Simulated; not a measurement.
Relax this structure to zero stress and force, keeping its symmetry:

```
CELL_PARAMETERS angstrom
8.30578 0.00000 0.00000
0.00000 5.10033 0.00000
0.00000 0.00000 10.01336
ATOMIC_POSITIONS crystal
Rb 0.02248 0.25000 0.82835
Rb 0.52248 0.25000 0.67165
Rb 0.97752 0.75000 0.17165
Rb 0.47752 0.75000 0.32835
Rb 0.14647 0.25000 0.42494
Rb 0.64647 0.25000 0.07506
Rb 0.85353 0.75000 0.57506
Rb 0.35353 0.75000 0.92494
S 0.24834 0.25000 0.11126
S 0.74834 0.25000 0.38874
S 0.75166 0.75000 0.88874
S 0.25166 0.75000 0.61126
```

Theory: DFT r2SCAN, scalar-relativistic, plane waves, PAW.

Plane waves to 500 eV, a k mesh through Γ of 4×6×4 on the computed 12-atom cell and Gaussian smearing (0.02 eV); no spin polarisation.

What does it relax to?

The volume drops by 0.16 Å³/atom to 35.19 Å³/atom, and the energy changes by under 0.1 meV/atom. Final structure:
```cif
data_structure
_symmetry_space_group_name_H-M 'Pnma'
_symmetry_Int_Tables_number 62
_cell_length_a 8.2878
_cell_length_b 5.1049
_cell_length_c 9.9801
_cell_angle_alpha 90.000
_cell_angle_beta 90.000
_cell_angle_gamma 90.000
_cell_volume 422.24
loop_
_atom_site_label
_atom_site_type_symbol
_atom_site_symmetry_multiplicity
_atom_site_Wyckoff_symbol
_atom_site_fract_x
_atom_site_fract_y
_atom_site_fract_z
_atom_site_occupancy
Rb1 Rb 4 c 0.02295 0.25000 0.82755 1
Rb2 Rb 4 c 0.14725 0.25000 0.42487 1
S1 S 4 c 0.24815 0.25000 0.11015 1
```

Cost: 1 run of about 8.7 core-minutes, on Arm Neoverse V1 (shared hosts).